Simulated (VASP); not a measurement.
The system is Ti2O.

```
Ti O
1.0
     2.91940    0.00000    0.00000
    -1.45970    2.52827    0.00000
     0.00000    0.00000    4.71300
Ti O
2 1
Direct
  0.33333 0.66667 0.72126
  0.66667 0.33333 0.27874
  0.00000 0.00000 0.00000
```

Base run:

```yaml
Program: VASP 6.6.1
Functional: AM05
Potentials_or_basis: VASP PAW PBE potentials, release 64 (Ti_sv, O)
Cutoff: 520 eV
k_mesh: 10 × 10 × 6
Occupations: fermi-dirac, width 0.05 eV
Spin: no spin polarisation
```

Its results: pressure 4.6 GPa; largest force 1.309 eV/Å.

Q: After a change of settings the same cell gave: pressure 18.5 GPa; largest force 0.761 eV/Å. Which change was it?
A. functional from AM05 to RPBE
B. functional from AM05 to r2SCAN; further incar settings from ALGO = Fast; EDIFF = 1e-06 to ALGO = Normal; EDIFF = 1e-06
C. functional from AM05 to BLYP
D. functional from AM05 to SCAN; further incar settings from ALGO = Fast; EDIFF = 1e-06 to ALGO = Normal; EDIFF = 1e-06

A: C.

BLYP binds less tightly than AM05, so the same cell stands under more pressure.

Caveats: the PAW data sets were made with another functional, which shifts forces and pressure a little.

Runs at the PBE level aren't shown here.

Cost: 11 timed runs behind this (inputs of 3 atoms) took 81 s to 3.6 min of wall time each (median 1.9 min), on one MPI rank of Intel Xeon 6975P-C (Granite Rapids). For example: RPBE band structure, 95 s; AM05 band structure, 1.9 min; r2SCAN band structure, 2.8 min; SCAN band structure, 3.3 min. This isn't a like-for-like benchmark. The hosts were shared with other jobs.
